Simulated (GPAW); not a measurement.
# Te2Mo (P6_3/mmc) in GPAW: a series of runs, part 2 of 2

GPAW 26.7.0.

**4. Phonons, vdW-DF2**

Input file run.py:

```python
import json
import numpy as np
from ase import Atoms
from ase.constraints import FixSymmetry
from ase.io import read, write
from ase.optimize import BFGS
from phonopy import Phonopy
from phonopy.structure.atoms import PhonopyAtoms
from gpaw import GPAW, PW

atoms = read('POSCAR')

calc = GPAW(mode=PW(600),
            xc={'name': 'vdW-DF2', 'backend': 'libvdwxc'},
            kpts={'size': (6, 6, 2), 'gamma': True},
            occupations={'name': 'fermi-dirac', 'width': 0.05},
            nbands=46,
            convergence={'density': 1e-06, 'eigenstates': 1e-09},
            maxiter=150,
            txt='gpaw.txt')
atoms.calc = calc
atoms.set_constraint(FixSymmetry(atoms))
BFGS(atoms, trajectory='relax.traj', logfile='-').run(fmax=0.005, steps=40)
atoms.set_constraint()
energy = atoms.get_potential_energy()
forces = atoms.get_forces()
calc.write('gs.gpw')
write('result.traj', atoms)
print('Cell:', atoms.cell.cellpar().round(4))
print(atoms.get_scaled_positions().round(5))

def force_constants(scale):
    unit = PhonopyAtoms(symbols=atoms.get_chemical_symbols(), cell=atoms.cell[:] * scale**(1 / 3),
                        scaled_positions=atoms.get_scaled_positions())
    ph = Phonopy(unit, supercell_matrix=np.diag([1, 1, 1]), primitive_matrix=np.eye(3), symprec=1e-4)
    ph.generate_displacements(distance=0.01)
    forces = []
    for i, sc in enumerate(ph.supercells_with_displacements):
        a = Atoms(sc.symbols, cell=sc.cell, scaled_positions=sc.scaled_positions, pbc=True)
        c = GPAW(mode=PW(600),
                 xc={'name': 'vdW-DF2', 'backend': 'libvdwxc'},
                 kpts={'size': (6, 6, 2), 'gamma': True},
                 occupations={'name': 'fermi-dirac', 'width': 0.05},
                 nbands=46,
                 convergence={'density': 1e-06, 'eigenstates': 1e-09},
                 maxiter=150,
                 txt=f'disp-{scale:.3f}-{i:02d}.txt')
        a.calc = c
        f = a.get_forces()
        forces.append(f - f.mean(axis=0))
        print(f'displacement {i}: drift', f.mean(axis=0).round(5), flush=True)
    ph.forces = forces
    ph.produce_force_constants()
    ph.symmetrize_force_constants()
    return ph

qpoints = [[0.0, 0.0, 0.0]]
results = {}
for scale in [1.0]:
    ph = force_constants(scale)
    ph.run_qpoints(qpoints)
    nu = ph.qpoints.frequencies * 33.35641  # THz to cm^-1
    results[f'{scale:.3f}'] = nu.tolist()
    for qp, f in zip(qpoints, nu):
        print(scale, np.round(qp, 4), f.round(2))
json.dump(results, open('phonons.json', 'w'))
```

Input file POSCAR:

```
Te2Mo
1.0
    3.5182000000      0.0000000000      0.0000000000
   -1.7591000000      3.0468505756      0.0000000000
    0.0000000000      0.0000000000     13.9736000000
Te Mo
4 2
Direct
    0.6666666667      0.3333333333      0.3790000000
    0.3333333333      0.6666666667      0.8790000000
    0.6666666667      0.3333333333      0.1210000000
    0.3333333333      0.6666666667      0.6210000000
    0.6666666667      0.3333333333      0.7500000000
    0.3333333333      0.6666666667      0.2500000000
```

Potentials or basis: GPAW PAW data sets (gpaw-data 1.2.1), pw.

Started as:

```console
$ OMP_NUM_THREADS=1 python run.py
```

gpaw.txt:

```text
__  _  _
 | _ |_)|_||  |
 |__||  | ||/\| - 26.7.0

Input parameters:
  mode=PW(ecut=600.0),
  convergence={'density': 1e-06, 'eigenstates': 1e-09},
  kpts=MonkhorstPack(size=(6, 6, 2), gamma=True),
  maxiter=150,
  nbands=46,
  occupations=Occupations(name='fermi-dirac', width=0.05),
  xc=XC(name='vdW-DF2', backend='libvdwxc')

Diagonalizing LCAO Hamiltonian
Converting LCAO to pw mode

        Te

           Mo

        Te

           Te

        Mo

           Te

Atoms  # Å, Bohr magnetons
|   | symbol |        x |        y |         z |    initial magnetic moments |
|---|--------|----------|----------|-----------|-----------------------------|
| 0 |     Te | 1.759100 | 1.015617 |  5.295994 | ( 0.0000,  0.0000,  0.0000) |
| 1 |     Te | 0.000000 | 2.031234 | 12.282794 | ( 0.0000,  0.0000,  0.0000) |
| 2 |     Te | 1.759100 | 1.015617 |  1.690806 | ( 0.0000,  0.0000,  0.0000) |
| 3 |     Te | 0.000000 | 2.031234 |  8.677606 | ( 0.0000,  0.0000,  0.0000) |
| 4 |     Mo | 1.759100 | 1.015617 | 10.480200 | ( 0.0000,  0.0000,  0.0000) |
| 5 |     Mo | 0.000000 | 2.031234 |  3.493400 | ( 0.0000,  0.0000,  0.0000) |

Unit cell  # Å
| periodic |         x |        y |         z |   lengths |     angles |
|----------|-----------|----------|-----------|-----------|------------|
|      yes |  3.518200 | 0.000000 |  0.000000 |  3.518200 |  90.000000 |
|      yes | -1.759100 | 3.046851 |  0.000000 |  3.518200 |  90.000000 |
|      yes |  0.000000 | 0.000000 | 13.973600 | 13.973600 | 120.000000 |

Number of symmetries: 12
Symmetry operations  # r_c * U_cc + t_c -> r_c
|    | kind |            matrix            |
|----|------|------------------------------|
|  0 |  σ   |  1, 1, 0,  0,-1, 0,  0, 0, 1 |
|  1 |  S6  |  1, 1, 0, -1, 0, 0,  0, 0,-1 |
|  2 |  E   |  1, 0, 0,  0, 1, 0,  0, 0, 1 |
|  3 |  C2  |  1, 0, 0, -1,-1, 0,  0, 0,-1 |
|  4 |  C2  |  0, 1, 0,  1, 0, 0,  0, 0,-1 |
|  5 |  C3  |  0, 1, 0, -1,-1, 0,  0, 0, 1 |
|  6 |  S6  |  0,-1, 0,  1, 1, 0,  0, 0,-1 |
|  7 |  σ   |  0,-1, 0, -1, 0, 0,  0, 0, 1 |
|  8 |  σ   | -1, 0, 0,  1, 1, 0,  0, 0, 1 |
|  9 |  i   | -1, 0, 0,  0,-1, 0,  0, 0,-1 |
| 10 |  C3  | -1,-1, 0,  1, 0, 0,  0, 0, 1 |
| 11 |  C2  | -1,-1, 0,  0, 1, 0,  0, 0,-1 |

BZ-sampling:
  Number of BZ points: 72
  Number of IBZ points: 14

  Monkhorst-Pack size: [6, 6, 2]
  Monkhorst-Pack shift: [0.08333333333333333, 0.08333333333333333, 0.25]

K-points  # in reciprocal-cell coordinates
|     |                                coordinates |     weight |
|-----|--------------------------------------------|------------|
|   0 | (  0.00000000,   0.00000000,   0.00000000) | 0.01388889 |
|   1 | (  0.00000000,   0.00000000,   0.50000000) | 0.01388889 |
|   2 | (  0.16666667,   0.00000000,   0.00000000) | 0.08333333 |
|   3 | (  0.16666667,   0.00000000,   0.50000000) | 0.08333333 |
|   4 | (  0.33333333,  -0.16666667,   0.00000000) | 0.08333333 |
|   5 | (  0.33333333,  -0.16666667,   0.50000000) | 0.08333333 |
|   6 | (  0.33333333,   0.00000000,   0.00000000) | 0.08333333 |
|   7 | (  0.33333333,   0.00000000,   0.50000000) | 0.08333333 |
|   8 | (  0.33333333,   0.33333333,   0.00000000) | 0.02777778 |
|   9 | (  0.33333333,   0.33333333,   0.50000000) | 0.02777778 |
| ... |                                            |            |
|  13 | (  0.50000000,   0.50000000,   0.50000000) | 0.04166667 |

Plane wave coefficients: 5028
Cutoff: 600.0 eV

Spin-components: 1 (collinear spins)
Bands:           46
Projectors:      32
Spin-degeneracy: 2
Datatype:        complex128

Parallelization:
  kpt:    1
  domain: 1
  band:   1

Density:
  Valence electrons: 52.0
  Components: 1
  Grid points: [20 20 80]
  Charge: 0.0  # |e|

Potential:
  Grid points: [20 20 80]

species:
  Te:
    name:    Tellurium
    Z:       52.0
    valence: 6
    core:    46
    charge:  0.0  # [|e|]
    compensation charges:
      type: gauss
      rc: 0.36  # [Å]
      lmax: 2
    cutoffs:
      filter: 2.09  # [Å]
      core: 3.17  # [Å]
    projectors
    | kind |    occ | energy [eV] | rcut [Å] |
    |------|--------|-------------|----------|
    |   5s |  2.000 |     -15.089 |    1.180 |
    |   5p |  4.000 |      -5.955 |    1.196 |
    |    s |        |      12.123 |    1.180 |
    |    p |        |      21.256 |    1.196 |
    |    d |        |       0.000 |    1.238 |

    Using partial waves for Te as LCAO basis

  Mo:
    name:    Molybdenum
    Z:       42.0
    valence: 14
    core:    28
    charge:  0.0  # [|e|]
    compensation charges:
      type: gauss
      rc: 0.38  # [Å]
      lmax: 2
    cutoffs:
      filter: 2.16  # [Å]
      core: 1.42  # [Å]
    projectors
    | kind |    occ | energy [eV] | rcut [Å] |
    |------|--------|-------------|----------|
    |   4s |  2.000 |     -64.307 |    1.238 |
    |   5s |  1.000 |      -4.084 |    1.238 |
    |   4p |  6.000 |     -38.491 |    1.296 |
    |   5p |  0.000 |      -1.044 |    1.296 |
    |   4d |  5.000 |      -3.754 |    1.296 |
    |    d |        |      23.458 |    1.296 |

    Using partial waves for Mo as LCAO basis

Reference energy: -959430.878998  # eV

eigensolver:
  PPCG
  Converge bands: occupied
  niter=2

density mixing:
  MSR1-Mixer
  Pratt-step length: 0.05
  Maximum mixing coefficient: 0.75
  Old densities: 10
  SVD Regularization: 0.005
  Good broyden scale: 1.0
  Trust region scale: 1.0
  Backstep threshold: 4.0
  History deletion threshold: 6.0
  Fourier metric: weight=20.0, sigma=0.015

occupation numbers:
  Fermi-Dirac:
    width: 0.0500  # eV

poisson solver:
  ecut: 4800.0  # eV

xc functional:
  name: vdW-DF2 with libvdwxc
  Mode: serial
  Semilocal: GGA_X_RPW86+LDA_C_PW with 2 nearest neighbor stencil
  Local blocksize: 40 x 40 x 160
  PAW datasets: PBE

convergence criteria:
- Maximum integral of absolute [dens]ity change: 1e-06 electrons / valence electron
- Maximum integral of absolute [eigenst]ate change: 1e-09 eV^2 / valence electron
- Maximum [total energy] change in last 3 cyles: 0.0005 eV / valence electron
maximum number of iterations: 150

SCF iterations
|iter     | |      energy | eigst |  dens |
|---------|-|-------------|-------|-------|
|iter:   1| | -649.102243 | +0.43 |       |
|iter:   2| | -648.966918 | -1.45 | -1.13 |
|iter:   3| | -648.436187 | -1.68 | -1.17 |
|iter:   4| | -648.254756 | -1.84 | -1.38 |
|iter:   5| | -648.227807 | -2.57 | -1.79 |
|iter:   6| | -648.244175 | -2.90 | -2.09 |
|iter:   7| | -648.237106c| -4.00 | -2.37 |
|iter:   8| | -648.237188c| -4.75 | -2.74 |
|iter:   9| | -648.237239c| -5.41 | -3.24 |
|iter:  10| | -648.237240c| -6.60 | -4.01 |
|iter:  11| | -648.237240c| -7.62 | -4.56 |
|iter:  12| | -648.237240c| -8.55 | -5.09 |
|iter:  13| | -648.237240c| -9.13c| -5.82 |
|iter:  14| | -648.237240c| -9.81c| -6.26c|
[... 297 lines left out ...]
Unit cell  # Å
| periodic |         x |        y |         z |   lengths |     angles |
|----------|-----------|----------|-----------|-----------|------------|
|      yes |  3.518200 | 0.000000 |  0.000000 |  3.518200 |  90.000000 |
|      yes | -1.759100 | 3.046851 |  0.000000 |  3.518200 |  90.000000 |
|      yes |  0.000000 | 0.000000 | 13.973600 | 13.973600 | 120.000000 |

convergence criteria:
- Maximum integral of absolute [dens]ity change: 1e-06 electrons / valence electron
- Maximum integral of absolute [eigenst]ate change: 1e-09 eV^2 / valence electron
- Maximum [total energy] change in last 3 cyles: 0.0005 eV / valence electron
maximum number of iterations: 150

SCF iterations
|iter     | |      energy | eigst |  dens |
|---------|-|-------------|-------|-------|
|iter:   1| | -648.349717c| -4.46 |       |
|iter:   2| | -648.349704c| -6.49 | -3.29 |
|iter:   3| | -648.349674c| -6.29 | -3.37 |
|iter:   4| | -648.349668c| -6.45 | -3.69 |
|iter:   5| | -648.349670c| -6.73 | -3.89 |
|iter:   6| | -648.349667c| -6.95 | -3.96 |
|iter:   7| | -648.349667c| -8.71 | -4.85 |
|iter:   8| | -648.349667c| -9.09c| -5.10 |
|iter:   9| | -648.349667c| -9.37c| -4.95 |
|iter:  10| | -648.349667c|-10.23c| -6.02c|

Converged in 10 steps
Energy contributions relative to reference atoms: (reference = -959430.878998)

Energy contributions:
  Kinetic:          45.854845
  Coulomb:         -50.399769
  Zero:             -0.618610
  External:          0.000000
  Xc:             -643.186097
  Entropy:          -0.000071
  Spinorbit:         0.000000
  ----------------------------
  Free energy:    -648.349703
  Extrapolated:   -648.349667

dipole moment: (-0.000099, -0.000172, -0.000790)  # |e|*Ang

Fermi level: 8.622
Eigenvalues  # (at kpt = [0.000, 0.000, 0.000])
| band index |      eig [eV] | occ [0-2] |
|------------|---------------|-----------|
|          0 |       -52.769 |     2.000 |
|        ... |               |           |
|         18 |         6.730 |     2.000 |
|         19 |         7.232 |     2.000 |
|         20 |         7.403 |     2.000 |
|         21 |         7.403 |     2.000 |
|         22 |         7.448 |     2.000 |
|         23 |         7.448 |     2.000 |
[... 13 lines left out ...]
Gap: 0.736 eV
Transition (v -> c):
  (s=0, k=8, n=25, [0.33, 0.33, 0.00]) -> (s=0, k=4, n=26, [0.33, -0.17, 0.00])
Direct/indirect transitions are different
Direct gap: 1.024 eV
Transition at: (s=0, k=8, n=25, [0.33, 0.33, 0.00])

Forces  # eV/Ang
|        x |        y |        z |
|----------|----------|----------|
|  0.00000 |  0.00000 |  0.00201 |  # Te   0
|  0.00000 |  0.00000 |  0.00201 |  # Te   1
| -0.00000 | -0.00000 | -0.00201 |  # Te   2
|  0.00000 |  0.00000 | -0.00201 |  # Te   3
| -0.00000 | -0.00000 | -0.00001 |  # Mo   4
|  0.00000 |  0.00000 |  0.00001 |  # Mo   5

# Writing to gs.gpw (mode='')
```

What came out:

```yaml
Free_energy: -648.3497 eV
Band_gap_on_the_k_mesh: 0.74 eV, indirect (least direct gap 1.02 eV)
Highest_phonon_frequency_at_Γ_LO-TO_splitting_left_out: 271 cm⁻¹
```

Forces in eV/Å, atoms in the order of the input:
```
Te   0.000  0.000  0.002
Te   0.000  0.000  0.002
Te   0.000  0.000 -0.002
Te   0.000  0.000 -0.002
Mo   0.000  0.000  0.000
Mo   0.000  0.000  0.000
```

Final structure:
```
Te Mo
1.0
     3.51820    0.00000    0.00000
    -1.75910    3.04685    0.00000
     0.00000    0.00000   13.97360
Te Mo
4 2
Direct
  0.66667 0.33333 0.38342
  0.33333 0.66667 0.88342
  0.66667 0.33333 0.11658
  0.33333 0.66667 0.61658
  0.66667 0.33333 0.75000
  0.33333 0.66667 0.25000
```

Phonon frequencies in cm⁻¹ (negative: imaginary):
```
              q point                                                     frequencies
(0.000, 0.000, 0.000)  0 0 0 31 31 60 109 109 112 112 161 173 219 219 219 219 266 271
```

Caveat: the LO-TO splitting is left out; the PAW data sets were made with another functional, which shifts forces and pressure a little; spin-orbit coupling is left out, which moves the levels of the heavy elements.

**5. Equation of state, LDA+U**

Input file run.py:

```python
from ase import Atoms
from ase.eos import EquationOfState
from ase.io import Trajectory
from ase.units import GPa
from gpaw import GPAW, PW

atoms = Atoms(['Te', 'Te', 'Te', 'Te', 'Mo', 'Mo'],
              cell=[[3.5182, 0.0, 0.0],
                    [-1.7591, 3.0468505756, 0.0],
                    [0.0, 0.0, 13.9736]],
              scaled_positions=[[0.6666666667, 0.3333333333, 0.379],
                                [0.3333333333, 0.6666666667, 0.879],
                                [0.6666666667, 0.3333333333, 0.121],
                                [0.3333333333, 0.6666666667, 0.621],
                                [0.6666666667, 0.3333333333, 0.75],
                                [0.3333333333, 0.6666666667, 0.25]],
              pbc=True)

traj = Trajectory('eos.traj', 'w')
volumes, energies = [], []
for x in [0.94, 0.96, 0.98, 1.0, 1.02, 1.04, 1.06]:
    a = atoms.copy()
    a.set_cell(atoms.cell * x**(1 / 3), scale_atoms=True)
    calc = GPAW(mode=PW(600),
                xc='LDA',
                kpts={'size': (5, 5, 2), 'gamma': True},
                occupations={'name': 'fermi-dirac', 'width': 0.05},
                setups={'Mo': ':d,7.0'},
                nbands=46,
                convergence={'density': 1e-05, 'energy': 1e-05},
                maxiter=150,
                txt=f'eos-{x:.2f}.txt')
    a.calc = calc
    energies.append(a.get_potential_energy(force_consistent=True))
    volumes.append(a.get_volume())
    p = -a.get_stress()[:3].mean() / GPa
    calc.write(f'eos-{x:.2f}.gpw')
    traj.write(a)
    print(f'{x:.2f} {volumes[-1]:10.4f} A^3 {energies[-1]:14.6f} eV {p:9.3f} GPa', flush=True)

v0, e0, B = EquationOfState(volumes, energies, eos='birchmurnaghan').fit()
print(f'V0 = {v0:.4f} A^3, E0 = {e0:.6f} eV, B0 = {B / GPa:.2f} GPa')
```

Potentials or basis: the program's PAW data sets (release 1.2.1) made for this functional, pw.

Started as:

```console
$ OMP_NUM_THREADS=1 python run.py
```

Hardware: 1 thread of Arm Neoverse V1, shared host.

It converged, with:

```
Equilibrium volume                        : 24.04 Å³/atom
Bulk modulus at fixed shape and positions : 105 GPa
Pressure derivative of the bulk modulus   : 4.6
```

Energy against volume, from the lowest point:
| volume (Å³/atom) | energy (meV/atom) |
| --- | --- |
| 23.467 | 4.55 |
| 23.966 | 0.00 |
| 24.466 | 2.38 |
| 24.965 | 10.94 |
| 25.464 | 24.99 |
| 25.963 | 43.96 |
| 26.463 | 67.28 |

Caveat: the k mesh is coarse (spacing up to 0.41 Å⁻¹), so the values aren't converged; the cell was scaled at fixed shape and fractional positions, which overstates the stiffness of a crystal with free parameters, most of all of layers and chains; the U is typed as a test and isn't derived for this compound. Spin-orbit coupling is left out, which matters for the levels of Te.

**6. Overview**

```csv
task,level,potentials or basis,spin,U,cell,k mesh,band path,band points,spin axis theta (degrees),spin axis phi (degrees),soc after scf,mesh quality,gap on the mesh (eV)
band structure,revPBE,"the program's PAW data sets (release 1.2.1) made for this functional, pw","SOC, no magnetisation",-,as given,5 × 5 × 2,"GMKGALHA,LM,KH",60,90,0,second variation,coarse,0.71
equation of state,vdW-DF2,"GPAW PAW data sets (gpaw-data 1.2.1), pw",off,-,as given,5 × 5 × 2,-,-,-,-,-,coarse,-
phonons,vdW-DF2,"GPAW PAW data sets (gpaw-data 1.2.1), pw",off,-,atoms relaxed,6 × 6 × 2,-,-,-,-,-,not flagged,0.74
equation of state,LDA+U,"the program's PAW data sets (release 1.2.1) made for this functional, pw",off,Mo d U = 7 eV,as given,5 × 5 × 2,-,-,-,-,-,coarse,-
```

Alike in all rows: cutoff (eV) 600; smearing fermi-dirac 0.05 eV.

Caveats: some runs use coarse meshes; the cell was scaled at fixed shape and fractional positions, which overstates the stiffness of a crystal with free parameters, most of all of layers and chains (some runs); the PAW data sets were made with another functional, which shifts forces and pressure a little (some runs); spin-orbit coupling was added after a scalar SCF, so levels and gaps hold it while energy, forces, pressure and moments don't (some runs); this program's spin-orbit splittings come out too wide for heavy elements (some runs); this functional lacks dispersion, which binds the layers, so the pressure and a relaxed spacing across them are unreliable (some runs); the minimum lies near or beyond the end of the volumes run (some runs); the LO-TO splitting is left out (some runs).

Absolute energies hang on the potentials; compare differences alone.

**7. How close it comes**

Step 2. The gap isn't set beside the deposited one, since this odd mesh misses points on the zone boundary.

Step 4. Against the measured gap of Te2Mo, 0.88 eV (indirect; 300 K; quoted in “Broadband infrared study of pressure-tunable Fano resonance and metallization transition in 2H-MoTe2”, 2022, pmc:9569381), the calculated 0.74 eV is off by -0.14 eV. Spin-orbit coupling on Mo, Te is left out. The value is that of vdW-DF2 on a finite k mesh, which can miss the band edges, without temperature or zero-point motion.
